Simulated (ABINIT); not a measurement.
Input of an ABINIT 10.8.3 (patched build) run:

File run.abi:

```
ndtset 7
getwfk -1
scalecart1 3*0.9795861087
scalecart2 3*0.9864848297
scalecart3 3*0.9932883884
scalecart4 3*1.0000000000
scalecart5 3*1.0066227096
scalecart6 3*1.0131594038
scalecart7 3*1.0196128224

pp_dirpath "./"
pseudos "Hg.GGA_PBE-JTH.xml, Se.GGA_PBE-JTH.xml"

acell 3*1.0
rprim
     0.0000000000     5.7428776927     5.7428776927
     5.7428776927     0.0000000000     5.7428776927
     5.7428776927     5.7428776927     0.0000000000
ntypat 2
znucl 80 34
natom 2
typat 1 2
xred
     0.0000000000     0.0000000000     0.0000000000
     0.7500000000     0.7500000000     0.7500000000

ecut 19.0
pawecutdg 38.0
pawxcdev 0

kptopt 1
ngkpt 8 8 8
nshiftk 1
shiftk 0.0 0.0 0.0

ixc 11

nband 13
occopt 3
tsmear 0.05 eV

nstep 100
tolvrs 1.0e-9

iomode 3
prtwf 1
prtden 0
prteig 0
prtebands 0
enunit 1
```

Potentials or basis: JTH PAW PBE v2.0.

Command:

```sh
$ abinit run.abi > log 2>&1
```

(1) Estimate the bulk modulus.

(2) What does it give for the equilibrium volume?

## Answers

(1) 43 GPa (rough).

(2) 30.74 Å³/atom (rough: see the caveat).

Caveat: pressures at fixed basis lie under the slope of the energies; the minimum lies near or beyond the end of the volumes run.

A run of the PBE equation of state behind this (2 atoms in its input) took 2.8 min of wall time on one thread of AMD EPYC 7R13 (Zen 3). The host was shared with other jobs.
